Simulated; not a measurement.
Input of a run:

input.yaml

```yaml
crystal:
  lattice:
    - [0.0, 2.23455, 2.23455]
    - [2.23455, 0.0, 2.23455]
    - [2.23455, 2.23455, 0.0]
  atoms:
    - { symbol: Nb, position: [0.0, 0.0, 0.0] }
    - { symbol: C, position: [0.5, 0.5, 0.5] }
hamiltonian:
  xc: pbe
  pseudopotentials: { kind: paw }
kpoints:
  mp_grid: { grid: [10, 10, 10] }
scf:
  occupations: { method: gaussian, width: 0.025 }
output:
  forces: true
  stress: true
  eigenvalues: true
```

Potentials or basis: built-in PAW.

Command:

```bash
$ dft run input.yaml --threads 2 --pin off --max-ram 5632MiB --backend cpu --events-out ev --progress --plain --runs-dir out
```

What does it give for the band gap on the k mesh?

None (metal or under the smearing width).

Estimate the pressure.

3.2 GPa.

The PBE single point behind this (2 atoms in its input) needed 0.28 s on 2 threads of AMD EPYC 9R45 (Zen 5), with a peak memory of 0.34 GiB. The host was shared, and the program was a development build.
